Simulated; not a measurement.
Input and command of a calculation (plane waves; scalar-relativistic PAW potentials unless the input names others):

```yaml
crystal:
  lattice:
    - [4.0392576341, 0.0, 0.0]
    - [-2.019628817, 3.4980997235, 0.0]
    - [0.0, 0.0, 4.9779386918]
  atoms:
    - { symbol: Co, position: [0.6666666667, 0.3333333333, 0.25] }
    - { symbol: Co, position: [0.0, 0.0, 0.5] }
    - { symbol: Co, position: [0.0, 0.0, 0.0] }
    - { symbol: Co, position: [0.3333333333, 0.6666666667, 0.75] }
    - { symbol: Ge, position: [0.3333333333, 0.6666666667, 0.25] }
    - { symbol: Ge, position: [0.6666666667, 0.3333333333, 0.75] }
basis:
  ecutwfc: 420
kpoints:
  mp_grid: { grid: [12, 12, 8] }
hamiltonian:
  xc: pbe
scf:
  occupations: { method: gaussian, width: 0.1 }
  max_iter: 2
output:
  forces: true
  eigenvalues: true
  stress: true
relax:
  adjacent_minimum: "off"
  f_tol: 0.008
  max_steps: 40
  cell: { stress_tol: 0.015, fix: [a, b, gamma] }
```

```bash
dft run input.yaml --threads 1 --pin off --max-ram 2560MiB --backend cpu --events-out ev --progress --plain --runs-dir out
```

Abridged log:
```
Basis set: ecut = 420 eV, 1385 PW (Γ), exchange–correlation on 54×54×72 points (8 copies of the dense FFT grid, shifted against one another)
Bands: 58, of which v1, the nominal top of the filled ones, is band 48 counted from 1 (47 counted from 0)
Symmetry: 24 space group operations
k-points: 95 of 1152
SCF iter   1: F=—  HF=-29095.012353 eV  |F-HF|=—  |Δ(HF+E_count)|=         —  Δρ=7.37e-3  dr2=1.37e-2  ethr=1.77e-3  ⟨swp⟩=5.2  Hψ=47414  notcnv=0
SCF iter   2: F=—  HF=-29095.011629 eV  |F-HF|=—  |Δ(HF+E_count)|=   7.24e-4  Δρ=3.43e-3  dr2=2.29e-3  ethr=1.42e-5  ⟨swp⟩=3.2  Hψ=27640  notcnv=0
```

What should be changed?

The fault is too few SCF iterations (scf.max_iter: not typed → 2, the first being the value of the sound run). Setting it back cures it. The log, from which this was withheld above, says: «Error: did not converge after 2 iterations: dr2 = 2.29e-3 (threshold 1.00e-7), under the density mixer `msr1`, which `scf.mixing.algorithm: auto` chose by the deck's other keys (type `scf.mixing.algorithm: msr1` to keep it); raise `scf.max_iter`, which need not help a stalled SCF, or adjust the mixing (`scf.mixing`) or, under a smearing, its width (`scf.occupations.width` …» The run stopped without converging. A reference run from the same start on usual settings converged, and the end of its own relaxation has pressure -3.16 GPa, largest force 0.000 eV/Å, no gap on the mesh (its cell was held, or driven to that pressure on purpose).

It took 14 s on 1 thread of AMD EPYC 7R43 64-Core Processor (Zen 3), on a shared host, peak memory 0.59 GiB.